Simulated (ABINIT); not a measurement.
Write the native input for ABINIT 10.8.3 (patched build) that does the following.

```yaml
Task: single point
Functional: PBE
Potentials_or_basis: JTH PAW PBE v2.0
Cutoff: 626 eV
k_mesh: 8 × 8 × 5
Occupations: fermi-dirac, width 0.05 eV
Spin: collinear spin, ferromagnetic start
Starting_moments: "[7.0, 7.0, 0.0, 0.0, 0.0] μB"
Fine-grid_cutoff: 1224.51 eV
```

Gd2O3:

```
Gd O
1.0
     3.72853    0.00000    0.00000
    -1.86426    3.22900    0.00000
     0.00000    0.00000    5.89413
Gd O
2 3
Direct
  0.33333 0.66667 0.24788
  0.66667 0.33333 0.75212
  0.33333 0.66667 0.64569
  0.66667 0.33333 0.35431
  0.00000 0.00000 0.00000
```

The cell comes from a database or a generator and needn't be the stable form of this composition.

The input as run:

run.abi

```
# Pseudopotentials
pp_dirpath "./"
pseudos "Gd.GGA_PBE-JTH.xml, O.GGA_PBE-JTH.xml"

# Structure
acell 3*1.0
rprim
     7.0458928325     0.0000000000     0.0000000000
    -3.5229464162     6.1019221854     0.0000000000
     0.0000000000     0.0000000000    11.1382890997
ntypat 2
znucl 64 8
natom 5
typat 1 1 2 2 2
xred
     0.3333333333     0.6666666667     0.2478767500
     0.6666666667     0.3333333333     0.7521232500
     0.3333333333     0.6666666667     0.6456891300
     0.6666666667     0.3333333333     0.3543108700
     0.0000000000     0.0000000000     0.0000000000

# Plane-wave basis
ecut 23.0
pawecutdg 45.0
pawxcdev 0

# k points
kptopt 1
ngkpt 8 8 5
nshiftk 1
shiftk 0.0 0.0 0.0

# Exchange and correlation
ixc 11

# Bands and occupations
nband 39
occopt 3
tsmear 0.00183747

# Spin
nsppol 2
spinat
     0.0000000000     0.0000000000     7.0000000000
     0.0000000000     0.0000000000     7.0000000000
     0.0000000000     0.0000000000     0.0000000000
     0.0000000000     0.0000000000     0.0000000000
     0.0000000000     0.0000000000     0.0000000000

# SCF cycle
nstep 100
tolvrs 1.0e-9

# Output
iomode 3
prtwf 0
prtden 0
prteig 0
prtebands 0
enunit 2
```

Potentials or basis: JTH PAW PBE v2.0.

The run is started by

```bash
$ abinit run.abi > log 2>&1
```

It gave:

```yaml
Pressure: 4.9 GPa
Largest_force: 0.201 eV/Å
Band_gap_on_the_k_mesh: 3.00 eV, direct
Net_moment: 14.00 μB per cell
Site_moments: Gd +6.92; O +0.00 μB
Valence_electrons_inside_the_program's_atomic_spheres: Gd 15.53; O 4.60, 4.49
```

Caveat: spin-orbit coupling is left out, which moves the levels of the heavy elements; an odd mesh through Γ misses points on the zone boundary, where band edges often lie; without U or exact exchange the f levels are misplaced, which can shift volumes.

It took 20 min on 1 thread of Arm Neoverse V2 (shared host), peak memory 0.38 GiB.
